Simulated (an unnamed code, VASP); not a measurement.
# AlP: VASP beside the unnamed code

```
Al P
1.0
    -0.00823    2.71215    2.82577
     2.73351   -0.04761    2.86515
     2.71433    2.73234   -0.02843
Al P
1 1
Direct
  0.98354 0.00134 0.02946
  0.76646 0.74866 0.72054
```

Change from the starting cell: all atoms moved at random, cell strained at random.

Alike in both runs: task single point; functional PBEsol; k mesh 8 × 8 × 8; occupations gaussian, width 0.02 eV; no spin polarisation.

```csv
,VASP,unnamed code
version,VASP 6.6.1,unnamed code
potentials or method,"VASP PAW PBE potentials, release 64 (Al, P)","scalar-relativistic, plane waves, PAW"
plane-wave cutoff (eV),520,420
valence electrons in the cell,8,8
```

|  | VASP | unnamed code | unnamed code less VASP |
| --- | --- | --- | --- |
| gap on the k mesh at the Fermi level (eV) | 0.78 | 0.77 | -0.001 |
| least direct gap on the mesh (eV) | 2.26 | 2.25 | -0.008 |
| pressure (GPa) | -2.6 | -2.6 | -0.03 |
| largest component of the traceless stress (GPa) | 3.50 | 3.48 | -0.020 |
| rms of the force components (eV/Å) | 1.251 | 1.251 | +0.0004 |

Atom by atom the forces differ by 0.001 eV/Å (rms over components).

Caveats: the PAW data sets were made with another functional, which shifts forces and pressure a little (VASP). A k mesh can miss the band edges.

How long it took:

- unnamed code: 24 s of wall time on 1 thread (processor not recorded), started by `dft run input.yaml --threads 1 --pin off --max-ram 1331MiB --backend cpu --events-out ev --progress --plain --runs-dir out`.

Each run was timed once on a shared host, so it is rough. A time includes anything else that the run computed. The unnamed code was a development build.
